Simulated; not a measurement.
## TaCuN2: the effect of Hubbard term

Crystal: TaCuN2.

```
CELL_PARAMETERS angstrom
1.56800 0.90529 5.81267
-1.56800 0.90529 5.81267
0.00000 -1.81057 5.81267
ATOMIC_POSITIONS crystal
Ta 0.50000 0.50000 0.50000
Cu 0.00000 0.00000 0.00000
N 0.88100 0.88100 0.88100
N 0.11900 0.11900 0.11900
```

Alike in all runs:

- Program: an electronic-structure code
- Task: band structure
- Functional: PBEsol
- Potentials or basis: built-in PAW
- Cutoff: 420 eV (not typed: the program's choice for these potentials)
- k mesh: 10 × 10 × 10
- Occupations: fermi-dirac, width 0.05 eV
- Spin: no spin polarisation
- Path: [["G", "L", "B1"], ["B", "Z", "G", "X"], ["Q", "F", "P1", "Z"], ["L", "P"]]
- Points for each segment of the path: 14
- Hubbard projectors: ortho-atomic (the default)
- Double counting: fll (the default)

| Hubbard term | gap on the mesh (eV) | pressure (GPa) | largest force (eV/Å) |
| --- | --- | --- | --- |
| none | 0.94 | 17.6 | 6.41 |
| Cu d U = 1 eV, Ta d U = 1 eV | 1.02 | 18.5 | 6.37 |
| Cu d U = 2 eV, Ta d U = 2 eV | ? | ? | ? |
| Cu d U = 3 eV, Ta d U = 3 eV | 1.15 | 20.4 | 6.29 |
| Cu d U = 4 eV, Ta d U = 4 eV | 1.21 | 21.5 | 6.24 |
| Cu d U = 5 eV, Ta d U = 5 eV | 1.26 | 22.6 | 6.21 |
| Cu d U = 6 eV, Ta d U = 6 eV | 1.32 | 23.8 | 6.17 |
| Cu d U = 8 eV, Ta d U = 8 eV | 1.44 | 26.3 | 6.11 |

**Question.** What does the run with Hubbard term Cu d U = 2 eV, Ta d U = 2 eV give?

**Answer.** gap on the mesh 1.08 eV; pressure 19.4 GPa; largest force 6.33 eV/Å.

Worked out: A parabola through the other rows of the gap on the mesh, of slope 0.0652 eV per eV there, gives 1.08 eV, against the run's 1.08. A parabola through the other rows of the pressure, of slope 0.971 GPa per eV there, gives 19.4 GPa, against the run's 19.4. A parabola through the other rows of the largest force, of slope -0.0418 eV/Å per eV there, gives 6.33 eV/Å, against the run's 6.33.

Caveats: the k mesh misses the band edges, so the gap on the mesh is wider than the one along the path; spin-orbit coupling is left out, which moves the levels of the heavy elements; the PAW data sets come from PBE, with cores solved anew for the run's functional, which leaves a small shift of forces and pressure; forces of over 1 eV/Å show positions far from the minimum, so gaps and moduli don't describe the material at rest.

A gap of «none» marks a metal or a gap under the smearing width.

Wall-clock times with 4 atoms in the input: PBEsol band structure, 9.4 s; PBEsol+U band structure (7 runs), 11 to 13 s each. They ran on 2 threads of Arm Neoverse V1. Launch command: `dft run input.yaml --threads 2 --pin off --max-ram 5632MiB --backend cpu --events-out ev --progress --plain --runs-dir out`. The times give a sense of scale, and aren't a controlled comparison. The hosts were shared, so the times are rough. The program was a development build.
